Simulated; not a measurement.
# HfTe2 (P-3m1) in the unnamed code: band structure with HSE06

Aim: the band structure of HfTe2 with HSE06.

Program: the unnamed code. These are calculated values, not measurements. Logs are shortened: lines on timing, memory, paths and dates and some standing lists are left out, and cuts for length are marked.

## 1. The structure

The structure is trigonal, space group P-3m1 (No. 164). Conventional cell: a = 3.992 Å, b = 3.992 Å, c = 7.032 Å, α = 90.00°, β = 90.00°, γ = 120.00°. Hf (site symmetry -3m) has 6 Te at 2.89 Å as nearest neighbours. Around Te (site symmetry 3m) lie 3 Hf at 2.89 Å.

The cell is a database's computed one.

## 2. Band structure, HSE06

Input file input:

```
crystal:
  lattice:
    - [3.9924001523, 0.0, 0.0]
    - [-1.9962000762, 3.457519954, 0.0]
    - [0.0, 0.0, 7.03236271]
  atoms:
    - { symbol: Hf, position: [0.0, 0.0, 0.0] }
    - { symbol: Te, position: [0.6666666667, 0.3333333333, 0.75269935] }
    - { symbol: Te, position: [0.3333333333, 0.6666666667, 0.24730065] }
hamiltonian:
  xc: hse06
  pseudopotentials: { kind: paw }
kpoints:
  mp_grid: { grid: [6, 6, 4] }
  band_path:
    path:
      - [[0.0, 0.0, 0.0], [0.5, 0.0, 0.0], [0.3333333333, 0.3333333333, 0.0], [0.0, 0.0, 0.0], [0.0, 0.0, 0.5], [0.5, 0.0, 0.5], [0.3333333333, 0.3333333333, 0.5], [0.0, 0.0, 0.5]]
      - [[0.5, 0.0, 0.5], [0.5, 0.0, 0.0]]
      - [[0.3333333333, 0.3333333333, 0.0], [0.3333333333, 0.3333333333, 0.5]]
    npoints: 4
scf:
  occupations: { method: fermi_dirac, width: 0.05 }
  n_extra_bands: 7
output:
  forces: true
  stress: true
  eigenvalues: true
  fatbands: false
```

Potentials or basis: unnamed-code PAW.

The program printed:

```text
Warning: output.stress: scf.convergence.dr2_threshold = 1e-7 eV (the SCF's general default) is looser than the 3e-10 eV advised for a printed stress (1e-10 eV for each atom of the cell: 3). What an SCF threshold leaves in a stress goes as its square root, and in the free energy as the threshold itself, and one threshold admits the most on a small cell: of the crystals measured, under no hybrid functional and no lock of the moments, on runs that ended without the residual-converged pass, on stresses that held no estimate of that error, the worst erred by over 100 MPa in a component at 1e-7 eV an atom and by under 5 at 1e-10. Set scf.convergence.dr2_threshold to 3e-10 eV or tighter. The threshold is an SCF's pass mark: one that does not reach it within its budget of iterations ends unconverged, or closes short of it on a stop that the run arms, and scf.convergence.dr2_threshold's page says what that costs each kind of run
Warning: output.stress: scf.exx.energy_threshold = 1e-6 eV is looser than the 3e-8 eV advised for a stress under a hybrid functional (1e-8 eV for each atom of the cell: 3). Every SCF of the exchange loop can meet its threshold on dr2 while the loop round them stops early: no threshold on dr2 bounds what that leaves in the stress. Set scf.exx.energy_threshold to 3e-8 eV or tighter. The threshold is the loop's pass mark: a loop that does not reach it within its budget of cycles ends unconverged, and scf.exx.energy_threshold's page has the law
scf.n_extra_bands = 7 over 29 filled bands (N_el = 58.0): the run solves 36 bands
GPUs: using 1 of 1 available (devices: 1).
Engine: dft, x86_64-unknown-linux-gnu
Pseudopotentials: kind: paw
Pseudopotential: Hf, paw, valence charge 26, recommended cutoff 420 eV (normal), Hf.paw
Pseudopotential: Te, paw, valence charge 16, recommended cutoff 420 eV (normal), Te.paw
Functional definition: HSE06
  parameter a = 0.25
  parameter omega = 0.11/bohr
  exchange = pbe_x - a*pbe_x_sr(omega) + a*exact_x_sr(omega)
  correlation = pbe_c
device memory: the entry about to start is reckoned to put 1.2 GiB on a device that reports 48.8 GiB free (of which the cap on the GPU budget leaves the run 18.0 GiB)
GPU FFT provider: cuFFT
GPU libraries: cuBLAS 13.8.2, cuFFT 12.4.0, cuSOLVER 12.3.4
Crystal: 3 atoms, lattice volume = 97.073 Å³
Basis set: ecut = 420 eV, 1943 PW (Γ), exchange–correlation on 54×54×96 points (8 copies of the dense FFT grid, shifted against one another)
Bands: 36, of which v1, the nominal top of the filled ones, is band 29 counted from 1 (28 counted from 0)
Symmetry: 12 space group operations
Space group: P-3m1 (ITA 164), of the structure as read, at distance tolerance 4.6e-5 Å
k-points: 24 of 144
Non-local potential: Hf, projectors of the file, l = 0: 3, l = 1: 2, l = 2: 2, l = 3: 3
Non-local potential: Te, projectors of the file, l = 0: 2, l = 1: 2, l = 2: 2, l = 3: 2
PAW form: soft (Blöchl's): semilocal exchange-correlation on the pseudo side does not see the compensation charge
PAW frozen core: Hf, regenerated for the run's functional, and the local potential with it (the file was generated under x = pbe(κ = 0.804, μ = 0.2195149727645171), c = pbe(β = 0.06672455060314922))
PAW frozen core: Te, regenerated for the run's functional, and the local potential with it (the file was generated under x = pbe(κ = 0.804, μ = 0.2195149727645171), c = pbe(β = 0.06672455060314922))
PAW one-centre angular grid: Hf, 590 points (default); XC on 64 Gauss nodes
PAW one-centre angular grid: Te, 590 points (default); XC on 64 Gauss nodes
Initial density: superposition of atomic densities (neutral atoms: chi_scale 0, normalization atom), corrected by the library's trained network
Initial wavefunctions: pseudopotential atomic-orbital guess
GPU buffer pool allocated for 34992 grid points (all kernels)
GPU transforms: local potential and band sums: pruned to the plane-wave sphere, on 27×27×48
Functional: x = pbe(κ = 0.804, μ = 0.2195149727645171), c = pbe(β = 0.06672455060314922), warm-up for x = pbe(κ = 0.804, μ = 0.2195149727645171) + 0.25 (exact − pbe) at short range (hse, ω = 0.20786987370883472 Å⁻¹), c = pbe(β = 0.06672455060314922); HSE06 as pw.x's `hse` composes it (authors' and Libxc's form: `xc: wpbeh`)
SCF iter   1: F=—  HF=-29683.734505 eV  |F-HF|=—  |Δ(HF+E_count)|=         —  Δρ=1.65e-3  dr2=3.78e-3  ethr=1.77e-3  ⟨swp⟩=7.5  Hψ=3384  notcnv=0
preconditioner: auto → none  [insulator: Δε(μ)=0.133 eV  Ē_g=11.910 eV  σ=0.050 eV  W_gap=0.50  n_scr=22 (ndim 8)  ℏωp=20.6 eV  f_vac=0.110  D(μ)=1.13/eV (n_scr^D=2)]
SCF iter   2: F=—  HF=-29683.736294 eV  |F-HF|=—  |Δ(HF+E_count)|=   1.79e-3  Δρ=1.17e-3  dr2=5.40e-3  ethr=6.51e-6  ⟨swp⟩=4.5  Hψ=2916  notcnv=0
SCF iter   3: F=—  HF=-29683.735622 eV  |F-HF|=—  |Δ(HF+E_count)|=   6.72e-4  Δρ=6.21e-4  dr2=1.29e-3  ethr=6.51e-6  ⟨swp⟩=3.5  Hψ=1727  notcnv=0
iter 4 solved again at ethr=1.39e-7 eV; its pass at ethr=2.22e-6 eV (dr2=8.09e-5 eV) is discarded
SCF iter   4: F=—  HF=-29683.735561 eV  |F-HF|=—  |Δ(HF+E_count)|=   6.16e-5  Δρ=2.93e-4  dr2=7.80e-5  ethr=1.39e-7  ⟨swp⟩=2.9  Hψ=3352  notcnv=0
SCF iter   5: F=—  HF=-29683.735620 eV  |F-HF|=—  |Δ(HF+E_count)|=   5.95e-5  Δρ=7.83e-5  dr2=3.49e-6  ethr=1.34e-7  ⟨swp⟩=3.3  Hψ=1911  notcnv=0
SCF iter   6: F=—  HF=-29683.735629 eV  |F-HF|=—  |Δ(HF+E_count)|=   8.59e-6  Δρ=1.87e-5  dr2=1.92e-7  ethr=6.02e-9  ⟨swp⟩=3.3  Hψ=1779  notcnv=0
[... 37 lines left out ...]
Frozen-core exchange: fock
SCF iter   1: F=—  HF=-29693.243424 eV  |F-HF|=—  |Δ(HF+E_count)|=         —  Δρ=9.12e-5  dr2=1.56e-5  ethr=1.26e-5  ⟨swp⟩=2.4  Hψ=1738  notcnv=0
preconditioner: auto → Kerker (q_TF=auto, 2.504 Å⁻¹)  [metal: Δε(μ)=0.065 eV  Ē_g=14.532 eV  σ=0.050 eV  W_gap=0.32  n_scr=22 (ndim 8)  ℏωp=20.6 eV  f_vac=0.112  D(μ)=0.53/eV (n_scr^D=2)]
SCF iter   2: F=—  HF=-29693.243423 eV  |F-HF|=—  |Δ(HF+E_count)|=   6.74e-7  Δρ=4.01e-5  dr2=2.05e-6  ethr=2.58e-8  ⟨swp⟩=4.0  Hψ=2028  notcnv=0
SCF iter   3: F=—  HF=-29693.243423 eV  |F-HF|=—  |Δ(HF+E_count)|=   5.12e-7  Δρ=9.98e-6  dr2=4.54e-7  ethr=2.52e-9  ⟨swp⟩=3.6  Hψ=1831  notcnv=0
SCF iter   4: F=—  HF=-29693.243425 eV  |F-HF|=—  |Δ(HF+E_count)|=   2.46e-6  Δρ=7.86e-6  dr2=1.26e-7  ethr=1.31e-10  ⟨swp⟩=5.0  Hψ=3261  notcnv=0  defer=1
SCF iter   5: F=—  HF=-29693.243425 eV  |F-HF|=—  |Δ(HF+E_count)|=   3.37e-8  Δρ=2.81e-6  dr2=1.60e-8  ethr=1.31e-10  ⟨swp⟩=3.0  Hψ=1785  notcnv=0
SCF iter   6: F=—  HF=-29693.243425 eV  |F-HF|=—  |Δ(HF+E_count)|=   4.09e-8  Δρ=2.16e-6  dr2=1.23e-8  ethr=1.57e-11  ⟨swp⟩=4.9  Hψ=2130  notcnv=0  defer=7
SCF iter   7: F=—  HF=-29693.243425 eV  |F-HF|=—  |Δ(HF+E_count)|=   2.77e-9  Δρ=4.17e-7  dr2=4.44e-10  ethr=1.57e-11  ⟨swp⟩=3.2  Hψ=1677  notcnv=0
SCF iter   8: F=-29693.243425 eV  HF=-29693.243425 eV  |F-HF|=9.09e-11  |Δ(HF+E_count)|=  6.11e-10  Δρ=2.48e-7  dr2=1.22e-10  ethr=1.04e-12 (applied; sched 1.00e-12)  ⟨swp⟩=3.7  Hψ=1905  notcnv=0
SCF 3 converged in 8 iterations: F = -29693.243425 eV  dr2 = 1.22e-10
  Residual-converged pass: ⟨swp⟩=3.2  Hψ=2203  notcnv=0  max |occ|·‖R‖ = 2.6e-7 eV (tolerance 2.7e-7 eV)  dr2=1.21e-10  dr2_onsite=2.54e-11  max |Δocc| = 1.6e-13
hybrid outer 2: dexx = +2.816e-6 eV, tail = 2.55e-7 eV, Δε = 7.27e-3 eV (about 3.64e-4 eV left of the loop's levels), ΔF = 6.23e-3 eV/Å (tail 2.39e-3)
GPU FFT provider: cuFFT
GPU libraries: cuBLAS 13.8.2, cuFFT 12.4.0, cuSOLVER 12.3.4
GPU buffer pool allocated for 34992 grid points (all kernels)
GPU transforms: local potential and band sums: pruned to the plane-wave sphere, on 27×27×48
Exchange kernel: α = 0.2500, screened, ω = 0.2079 Å⁻¹, Wigner–Seitz truncation, v(0) = 1046.7719 eV·Å³, q-mesh 6×6×4, nearest image of the exchange supercell L = 23.95 Å, pair-density grid 18×18×30, without the augmentation charges, whose exchange is taken in its separable form by FFT convolution over the k-point mesh (sized by the pseudopotential files, 24×24×48 at the most), smooth part of the exact exchange by density-matrix convolution in up to 6.25 GiB of GPU memory as planned if the GPU has room (build and FFT work areas not counted)
Frozen-core exchange: fock
SCF iter   1: F=—  HF=-29693.243425 eV  |F-HF|=—  |Δ(HF+E_count)|=         —  Δρ=3.32e-6  dr2=9.64e-9  ethr=2.20e-9  ⟨swp⟩=5.8  Hψ=1908  notcnv=0
preconditioner: auto → Kerker (q_TF=auto, 2.504 Å⁻¹)  [metal: Δε(μ)=0.066 eV  Ē_g=14.532 eV  σ=0.050 eV  W_gap=0.32  n_scr=22 (ndim 8)  ℏωp=20.6 eV  f_vac=0.112  D(μ)=0.53/eV (n_scr^D=2)]
SCF iter   2: F=—  HF=-29693.243425 eV  |F-HF|=—  |Δ(HF+E_count)|=  9.57e-10  Δρ=9.23e-7  dr2=1.51e-9  ethr=1.46e-11  ⟨swp⟩=4.0  Hψ=2160  notcnv=0
SCF iter   3: F=—  HF=-29693.243425 eV  |F-HF|=—  |Δ(HF+E_count)|=   3.97e-9  Δρ=6.77e-7  dr2=8.04e-10  ethr=1.31e-12 (applied; sched 1.26e-12)  ⟨swp⟩=5.0  Hψ=2291  notcnv=0  defer=4
SCF iter   4: F=-29693.243425 eV  HF=-29693.243425 eV  |F-HF|=5.82e-11  |Δ(HF+E_count)|=  1.46e-10  Δρ=2.60e-7  dr2=1.36e-10  ethr=1.18e-12  ⟨swp⟩=2.4  Hψ=1583  notcnv=0  defer=1
SCF 4 converged in 4 iterations: F = -29693.243425 eV  dr2 = 1.36e-10
  Residual-converged pass: ⟨swp⟩=3.1  Hψ=1982  notcnv=0  max |occ|·‖R‖ = 2.7e-7 eV (tolerance 2.7e-7 eV)  dr2=1.32e-10  dr2_onsite=8.09e-11  max |Δocc| = 1.7e-12
hybrid outer 3: dexx = +5.026e-9 eV, tail = 9.41e-10 eV, Δε = 1.64e-4 eV (about 1.98e-5 eV left of the loop's levels), ΔF = 2.22e-4 eV/Å (tail 1.06e-4)
device memory: the entry about to start is reckoned to put 0.8 GiB on a device that reports 49.0 GiB free (of which the cap on the GPU budget leaves the run 18.0 GiB)
NSCF: frozen V_eff on 39 k-points, pencils in batches of 32, up to order 160
hybrid SCF converged: 3 outer / 22 inner (+9 warm-up), last move |dexx| = 5.03e-9 eV, tail = 9.41e-10 eV
Stability not checked: this state was not tested for a lower state beside it, because the functional holds exact exchange (a hybrid, or Hartree-Fock), whose exchange loop this test does not read (fock_operator; see scf.lower_state_search)
Free energy (F): -29693.243425 eV
Frozen-core exchange: fock
Harris-Foulkes:  -29693.243425 eV  (|F-HF|=5.82e-11)
Internal energy: -29693.238961 eV  (E = F + TS)
E sigma→0 (E₀):  -29693.241193 eV
Entropy (-TS):   -0.004464 eV (-1.488 meV/atom)
Fermi energy:    10.220837 eV
--- Per-component energies (eV) ---
  E_band       = -851.999733
  E_kinetic    = 776.316244
  E_local      = -10666.776440  (includes V_loc(G=0)·N_el)
  E_nonlocal   = -1882.286192
  E_hartree    = 5423.994866
  E_xc         = -435.875475
  E_vxc        = -376.075647  (∫ρ·V_xc dr)
  E_exx        = -205.365810  (= α·E_x^exact, valence–valence)
  E_paw        = -16153.308141  (= ΣΔE_a)
  E_vpaw       = 859.564289  (= ΣTr[D̂ρ^β])
  E_aug_tail   = -0.000367  (compensation charges beyond the density's cutoff)
  E_ewald      = -6550.728250
  E_core_change = 0.790603  (= ΣΔE_core)
  E_smearing   = -0.004464  (= −TS)
  E_closure    = -0.000001  (closes the sum)
  Σ components = -29693.243425   (vs F -29693.243425, Δ=3.64e-12)
--- Forces (eV/Å), atoms counted from 1 ---
  atom   1  Hf     0.00000000     0.00000000     0.00000000
  atom   2  Te     0.00000000    -0.00000000    -0.01573135
  atom   3  Te    -0.00000000     0.00000000     0.01573135
  max |Σ_I F_I| component: 3.47e-18 eV/Å
--- Stress (GPa, compression-positive) ---
        0.383994      -0.000000      -0.000000
       -0.000000       0.383994       0.000000
       -0.000000       0.000000       0.294351
  P = ⅓ Tr σ = 0.3541 GPa (3.541 kbar)
--- Band table (eV; the first three rows and the last of 24) ---
  k-point 0: bands = ["-56.6918", "-28.8706", "-28.8706", "-28.8669", "-28.8669", "-28.8506", "-28.8506", "-28.8491", "-28.8491", "-28.8440", "-28.8427", "-23.9116", "-23.8763", "-23.8763", "-6.6898", "-6.6695", "-6.6654", "-6.6600", "-6.6600", "-6.6536", "-6.6536", "-3.4335", "-1.9516", "4.3829", "7.3663", "7.3663", "9.5820", "10.1918", "10.1918", "11.3174", "11.3174", "11.3450", "14.5635", "14.5635", "14.8403", "14.8695"]
  k-point 1: bands = ["-56.6918", "-28.8709", "-28.8709", "-28.8666", "-28.8666", "-28.8505", "-28.8505", "-28.8491", "-28.8491", "-28.8438", "-28.8429", "-23.9116", "-23.8763", "-23.8763", "-6.6898", "-6.6695", "-6.6655", "-6.6600", "-6.6600", "-6.6536", "-6.6536", "-3.3449", "-2.1156", "4.8391", "7.3851", "7.3851", "8.5194", "10.1212", "10.1212", "11.3102", "11.3102", "11.7171", "14.7328", "14.7328", "14.9407", "15.7270"]
  k-point 2: bands = ["-56.6918", "-28.8711", "-28.8711", "-28.8663", "-28.8663", "-28.8505", "-28.8505", "-28.8491", "-28.8491", "-28.8435", "-28.8431", "-23.9116", "-23.8763", "-23.8763", "-6.6898", "-6.6695", "-6.6655", "-6.6600", "-6.6600", "-6.6536", "-6.6536", "-3.2306", "-2.3010", "5.5250", "7.4045", "7.4045", "7.4612", "10.0525", "10.0525", "11.3026", "11.3026", "11.8781", "14.9162", "14.9162", "15.0719", "16.8390"]
  k-point 23: bands = ["-56.6897", "-28.8710", "-28.8666", "-28.8666", "-28.8641", "-28.8502", "-28.8502", "-28.8493", "-28.8486", "-28.8400", "-28.8400", "-23.9402", "-23.9402", "-23.8855", "-6.6842", "-6.6783", "-6.6618", "-6.6618", "-6.6554", "-6.6554", "-6.6532", "-1.6209", "-1.6209", "5.2349", "5.6374", "5.6374", "6.7996", "7.5876", "7.5876", "12.0483", "12.4116", "12.4116", "14.7566", "14.7566", "16.6273", "16.8636"]
```

Wall time 1.9 min (1 × NVIDIA H100 80GB HBM3 with 2 threads of AMD EPYC 7R13 (Zen 3), shared host); peak memory 3.5 GiB.

Results:

```yaml
Free_energy: -29693.2434 eV
Pressure: 0.4 GPa
Largest_force: 0.016 eV/Å
Band_gap_on_the_k_mesh: 0.07 eV, indirect (least direct gap 1.13 eV)
Band_gap_along_the_path: 0.07 eV, indirect (least direct gap 1.13 eV)
```

Forces in eV/Å, atoms in the order of the input:
```
Hf   0.000  0.000  0.000
Te   0.000  0.000 -0.016
Te   0.000  0.000  0.016
```

Stress tensor (GPa, compression positive):
```
0.38 0.00 0.00
0.00 0.38 0.00
0.00 0.00 0.29
```

Levels at the corners of the path, in eV from the valence-band top:
| point | band 26 | band 27 | band 28 | band 29 | band 30 | band 31 | band 32 | band 33 |
| --- | --- | --- | --- | --- | --- | --- | --- | --- |
| Γ | -2.83 | -0.61 | 0.00 | 0.00 | 1.13 | 1.13 | 1.15 | 4.37 |
| M | -3.21 | -2.95 | -2.84 | -1.79 | 0.26 | 2.78 | 2.81 | 3.85 |
| K | -4.36 | -2.97 | -2.97 | -2.95 | 1.74 | 2.74 | 2.74 | 3.83 |
| Γ | -2.83 | -0.61 | 0.00 | 0.00 | 1.13 | 1.13 | 1.15 | 4.37 |
| A | -2.79 | -2.73 | -0.14 | -0.14 | 1.11 | 1.11 | 1.69 | 4.72 |
| L | -3.21 | -2.98 | -1.87 | -1.55 | 0.07 | 2.80 | 2.82 | 4.21 |
| H | -4.55 | -3.39 | -2.60 | -2.60 | 1.86 | 2.22 | 2.22 | 4.56 |
| A | -2.79 | -2.73 | -0.14 | -0.14 | 1.11 | 1.11 | 1.69 | 4.72 |
| L | -3.21 | -2.98 | -1.87 | -1.55 | 0.07 | 2.80 | 2.82 | 4.21 |
| M | -3.21 | -2.95 | -2.84 | -1.79 | 0.26 | 2.78 | 2.81 | 3.85 |
| K | -4.36 | -2.97 | -2.97 | -2.95 | 1.74 | 2.74 | 2.74 | 3.83 |
| H | -4.55 | -3.39 | -2.60 | -2.60 | 1.86 | 2.22 | 2.22 | 4.56 |

Caveat: spin-orbit coupling is left out, which moves the levels of the heavy elements; this functional lacks dispersion, which binds the layers, so the pressure and a relaxed spacing across them are unreliable; the PAW data sets come from PBE, with cores solved anew for the run's functional, which leaves a small shift of forces and pressure; the thresholds are loose for stress.
